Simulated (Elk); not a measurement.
Crystal: AgCl (Chlorargyrite).

```
CELL_PARAMETERS angstrom
0.00000 2.73500 2.73500
2.73500 0.00000 2.73500
2.73500 2.73500 0.00000
ATOMIC_POSITIONS crystal
Ag 0.00000 0.00000 0.00000
Cl 0.50000 0.50000 0.50000
```

Base run:

| Property | Result |
| --- | --- |
| Program | Elk 11.2.3 (patched build) |
| Functional | TB-mBJ |
| Potentials or basis | APW+lo |
| rgkmax | 8 |
| k mesh | 8 × 8 × 8 |
| Occupations | fermi-dirac, width 0.05 eV |
| Spin | no spin polarisation |

Its results: band gap on the k mesh 2.97 eV, indirect (least direct gap 4.96 eV).

**Question.** The run is repeated on the same cell with these changes: spin from no spin polarisation to spin-orbit coupling, no magnetisation. What comes out?

**Answer.** Band gap on the k mesh 2.92 eV, indirect (least direct gap 4.76 eV).

Spin-orbit coupling splits the band edges, which narrows the gap.

Caveats: this is a model potential without an energy functional, so only levels have meaning; spin-orbit coupling enters by a second variation, which tends to give splittings of heavy p shells too low and no reliable volumes (some runs).

Not every run made on this cell is shown here.

Wall-clock times with 2 atoms in the input: TB-mBJ band structure, 1.9 min; TB-mBJ band structure with spin-orbit coupling, 12 min. They ran on 4 threads of Arm Neoverse V1. Launch command: `OMP_NUM_THREADS=4 elk`. Each time covers all that its run computed. The hosts were shared with other jobs, which can slow a run.
